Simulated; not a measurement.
This input for Gd2CuO4 was spoiled on purpose:

```yaml
crystal:
  lattice:
    - [-1.9539784859, 1.9539784859, 5.9868099244]
    - [1.9539784859, -1.9539784859, 5.9868099244]
    - [1.9539784859, 1.9539784859, -5.9868099244]
  atoms:
    - { symbol: Gd, position: [0.3489788452, 0.3489788452, 0.0], spin: 7.0 }
    - { symbol: Gd, position: [0.6510211496, 0.6510211496, 0.0], spin: -7.0 }
    - { symbol: Cu, position: [3.77e-08, 3.77e-08, 0.0], spin: 1.0 }
    - { symbol: O, position: [0.7499999864, 0.2499999864, 0.5] }
    - { symbol: O, position: [0.2499999864, 0.7499999864, 0.5] }
    - { symbol: O, position: [0.4999999974, -2.6e-09, 0.5] }
    - { symbol: O, position: [-2.6e-09, 0.4999999974, 0.5] }
basis:
  ecutwfc: "400 K"
  ecutrho_ratio: 4
kpoints:
  mp_grid: { grid: [10, 10, 10] }
hamiltonian:
  xc: pbe
scf:
  occupations: { method: gaussian, width: 0.05 }
  max_iter: 100
output:
  forces: true
  stress: true
magnetization:
  spin_polarized: true
```

Launched as:
```sh
dft run input.yaml --threads 4 --pin off --max-ram 8192MiB --backend cpu --events-out ev --progress --plain --runs-dir out
```

**Question.** What is wrong with it?

**Answer.** A cutoff in the wrong unit. Against the sound input: basis.ecutwfc: 420 → "400 K" (the cap on iterations is only a precaution).

What the program printed:

```
Error: inconsistent input (basis.ecutwfc, kpoints): the smallest per-k basis holds n_pw = 0 plane waves (k-point 1, counted from 0 among those solved) but the deck needs at least 41 band(s) per channel, and no run solves more bands than the smallest per-k basis has plane waves; raise basis.ecutwfc until the smallest per-k basis, which caps the automatic band count, holds at least 41 plane waves
```

The input was refused before any iteration. Cost: 0.07 s on 4 threads of Arm Neoverse V1, on a shared host, peak memory 0.082 GiB. The run before the change (PBE, 420 eV, 10×10×10 mesh) gave:

| run | P (GPa) | gap on the mesh (eV) | cell moment (μB) | largest force component (eV/Å) |
| --- | --- | --- | --- | --- |
| sound | 0.0 | metal | 0.00 | 0.001 |

The two runs also differ in their start: the sound one had the moments 7.46, -7.46, 0.05, 0.00, 0.00, 0.00, 0.00 μB typed, and went on from the state of an earlier run.

The chain of runs began from a cell as deposited in COD, expanded in volume.

Of that run: Without a U the 4f levels of Gd lie too near the Fermi level, so their share of the states there, and what hangs on it, is overstated. The run wasn't fully tested for a lower electronic state.
